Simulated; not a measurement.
# PbS: the effect of functional

The system is PbS.

```
CELL_PARAMETERS angstrom
4.08970 0.00000 0.00000
-2.04485 3.54178 0.00000
0.00000 0.00000 3.78817
ATOMIC_POSITIONS crystal
Pb 0.00000 0.00000 0.00000
S 0.66667 0.33333 0.50000
```

Measurements of this composition are mostly on another form, of space group No. 225.

Alike in all runs:

| Quantity | Value |
| --- | --- |
| Program | unnamed code |
| Task | band structure |
| Potentials or basis | all-electron LAPW, scalar-relativistic |
| Cutoff | 170 eV (chosen from the basis error) |
| Basis error allowed | 0.001 eV/atom |
| k mesh | 8 × 8 × 7 |
| Occupations | fermi-dirac, width 0.05 eV |
| Spin | no spin polarisation |

Task: One run gave: pressure -0.9 GPa. Which functional did it use?
A. PBEsol
B. r2SCAN
C. PBE
D. LDA

Result: B.

```csv
functional,pressure (GPa)
PBE,0.0
LDA,-4.4
PBEsol,-2.8
r2SCAN,-0.9
```

Run times: 4 timed runs behind this (inputs of 2 atoms) needed 25 to 27 s of wall time each, on one thread of Intel Xeon at 2.7 GHz. The hosts were shared with other jobs. The program was a development build.
